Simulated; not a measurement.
## YbB6: the effect of functional

The system is YbB6.

```
CELL_PARAMETERS angstrom
4.14440 0.00000 0.00000
0.00000 4.14440 0.00000
0.00000 0.00000 4.14440
ATOMIC_POSITIONS crystal
Yb 0.00000 0.00000 0.00000
B 0.50000 0.50000 0.79300
B 0.50000 0.50000 0.20700
B 0.50000 0.79300 0.50000
B 0.79300 0.50000 0.50000
B 0.50000 0.20700 0.50000
B 0.20700 0.50000 0.50000
```

Alike in all runs:

- Program: an electronic-structure code
- Task: band structure
- Potentials or basis: built-in PAW
- Cutoff: 420 eV (not typed: the program's choice for these potentials)
- k mesh: 5 × 5 × 5
- Occupations: fermi-dirac, width 0.05 eV
- Spin: collinear spin, ferromagnetic start
- Starting moments: [1.0, 0.0, 0.0, 0.0, 0.0, 0.0, 0.0] μB

```csv
functional,pressure (GPa),largest force (eV/Å)
RPBE,?,?
revPBE,2.8,1.71
BLYP,2.7,1.56
```

Problem. What does the run with functional RPBE give?

Solution. Pressure 3.6 GPa; largest force 1.73 eV/Å.

Caveats: the PAW data sets come from PBE, with cores solved anew for the run's functional, which leaves a small shift of forces and pressure; forces of over 1 eV/Å show positions far from the minimum, so gaps and moduli don't describe the material at rest; the starting moments weren't kept.

Wall time of the runs with 7 atoms in the input: revPBE band structure, 3.9 s; BLYP band structure, 3.9 s; RPBE band structure, 5.2 s. They ran on 4 threads of Arm Neoverse V2. Each time covers all that its run computed. The hosts were shared, so the times are rough. The program was a development build.
